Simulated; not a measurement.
# Cu: how well frozen cores do

Does the method matter for Cu? The same cell, functional and mesh are run with LAPW, all electrons, PAW with frozen cores and datasets made for this crystal.

Method: DFT r²SCAN, scalar-relativistic.

## Step 1: The system as given

Symmetry: Fm-3m, No. 225, cubic system. Conventional cell: a = 3.577 Å, b = 3.577 Å, c = 3.577 Å, α = 90.00°, β = 90.00°, γ = 90.00°. Cu (site symmetry m-3m) is surrounded by 12 Cu at 2.53 Å.

Structure file:

```cif
data_structure
_symmetry_space_group_name_H-M 'Fm-3m'
_symmetry_Int_Tables_number 225
_cell_length_a 3.5774
_cell_length_b 3.5774
_cell_length_c 3.5774
_cell_angle_alpha 90.000
_cell_angle_beta 90.000
_cell_angle_gamma 90.000
_cell_volume 45.78
loop_
_atom_site_label
_atom_site_type_symbol
_atom_site_symmetry_multiplicity
_atom_site_Wyckoff_symbol
_atom_site_fract_x
_atom_site_fract_y
_atom_site_fract_z
_atom_site_occupancy
Cu1 Cu 4 a 0.00000 0.00000 0.00000 1
```

The file gives the conventional cell by its symmetry; the runs use the cell typed in the input.

Structure from a Materials Project entry, not relaxed further.

## Step 2: LAPW, all electrons

Contents of input.yaml:

```yaml
crystal:
  lattice:
    - [0.0, 1.7887153358, 1.7887153358]
    - [1.7887153358, 0.0, 1.7887153358]
    - [1.7887153358, 1.7887153358, 0.0]
  atoms:
    - { symbol: Cu, position: [0.0, 0.0, 0.0] }
kpoints:
  mp_grid: { grid: [17, 17, 17] }
  band_path:
    path:
      - [0.0, 0.0, 0.0]
      - [0.5, 0.0, 0.5]
      - [0.625, 0.25, 0.625]
      - [0.375, 0.375, 0.75]
      - [0.0, 0.0, 0.0]
      - [0.5, 0.5, 0.5]
      - [0.5, 0.25, 0.75]
      - [0.5, 0.0, 0.5]
    npoints: 8
scf:
  occupations: { method: fermi_dirac, width: 0.05 }
hamiltonian:
  xc: r2scan
  pseudopotentials: { kind: all_electron, lapw: { basis_error: 0.00025 } }
output:
  forces: true
  stress: true
  eigenvalues: true
  populations: true
  dos: { projected: true, de: 0.2, e_range: [-14, 8] }
```

## Step 3: PAW with frozen cores

Changes to input.yaml since step 2:

```diff
@@ -24,3 +24,3 @@
   xc: r2scan
-  pseudopotentials: { kind: all_electron, lapw: { basis_error: 0.00025 } }
+  pseudopotentials: { kind: paw }
 output:
@@ -29,3 +29,5 @@
   eigenvalues: true
+  efg: { contact_densities: true }
   populations: true
+  bader: true
   dos: { projected: true, de: 0.2, e_range: [-14, 8] }
```

## Step 4: Datasets made for this crystal

Changes to input.yaml since step 3:

```diff
@@ -24,3 +24,3 @@
   xc: r2scan
-  pseudopotentials: { kind: paw }
+  pseudopotentials: { kind: all_electron, datasets: crystal }
 output:
@@ -30,4 +30 @@
   efg: { contact_densities: true }
-  populations: true
-  bader: true
-  dos: { projected: true, de: 0.2, e_range: [-14, 8] }
```

(Steps that only read results are left out.)

**Question.** What will these runs give? Wanted: pressure; gap.

**Answer**, as computed:

| quantity | value |
| --- | --- |
| pressure | LAPW -0.38, PAW -0.28, crystal datasets -0.34 GPa |
| gap (LAPW) | none |

**Reading.** The pressure is within half a GPa of zero, so the volume is close to equilibrium at this level. With 19 electrons in the bands of a cell, and no spin, a band must be partly filled: it is a metal at this level. Cu 4s carries the largest share, 55 %, of the projected states within 0.3 eV of the Fermi level. The projection holds only the free atom's occupied shells (Cu 4s, Cu 3d in this range). In pressure, PAW differs from LAPW by +0.10 GPa. The price, with the outputs that each input asks for: 18 s for LAPW against 8.7 s for PAW, about 2.1 to one.

Time and hardware: 3 timed runs behind this needed 8.7 to 18 s of wall time each, on one thread (processor not recorded). The program was a development build.
